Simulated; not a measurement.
## WO3 — ¹⁷O NMR of the central transition

Cell: a Materials Project structure (computed, not necessarily an observed phase).

Space group P4/ncc:1 (No. 130); a = 5.2366, c = 7.8992 Å.

| site | Wyckoff | site symmetry | x | y | z |
| --- | --- | --- | --- | --- | --- |
| W | 4c | 4.. | 0.0000 | 0.5000 | 0.2167 |
| O5 | 8f | ..2 | 0.2970 | 0.2970 | 0.7500 |
| O13 | 4c | 4.. | 0.0000 | 0.5000 | 0.9942 |

One atom of each set is listed.

The numbers come from a DFT calculation (r2SCAN, plane waves and PAW, scalar-relativistic, 500 eV cutoff, Γ-centred 4×4×3 k-points, Fermi–Dirac smearing 0.02 eV).

¹⁷O has I = 5/2 and Q = -25.58 mb (Pyykkö 2018); at 16.4 T its Larmor frequency is ν₀ = 94.7 MHz. Only the quadrupole interaction is simulated: positions count from each site's isotropic chemical shift, and J coupling is left out, as are shift anisotropy and dipolar coupling, which fast spinning averages.

Task: Give C_Q, η, the quadrupolar product P_Q = |C_Q|(1 + η²/3)^½, the second-order isotropic shift and the breadth of the pattern (fast magic-angle spinning) for each O site.

Result: 

```json
{"site": "O5", "first shell": "2 W at 1.90 Å, angle 159°", "C_Q (MHz)": "-2.97", "η": "0.41", "P_Q (MHz)": "3.06", "δ_QIS (ppm)": "-6.25", "breadth (kHz)": "1.37"}
{"site": "O13", "first shell": "2 W at 1.76–2.19 Å, angle 180°", "C_Q (MHz)": "-1.17", "η": "0.00", "P_Q (MHz)": "1.17", "δ_QIS (ppm)": "-0.923", "breadth (kHz)": "0.187"}
```

δ_QIS = −(ν_Q²/30ν₀²)[I(I+1) − 3/4](1 + η²/3) × 10⁶ ppm with ν_Q = 3|C_Q|/[2I(2I−1)]; it falls as 1/B₀² in ppm, and the breadth as 1/B₀ in kHz.

An axis of threefold or higher order runs through O13, so V_zz lies along it and η is zero.

The largest force is 0.5 eV/Å, so the atoms aren't at the calculated equilibrium and relaxing them would move these values. Without spin–orbit coupling the gradients at and beside W can be off by some per cent, at some sites by more.

Cost: the run behind this (16 atoms in its input) took 39 s of wall time on one thread of Arm Neoverse V1. The command was `dft run input.yaml --threads 1 --pin off --max-ram 2560MiB --backend cpu --events-out ev --progress --plain --runs-dir out`. The host was shared with other jobs. The program was a development build.
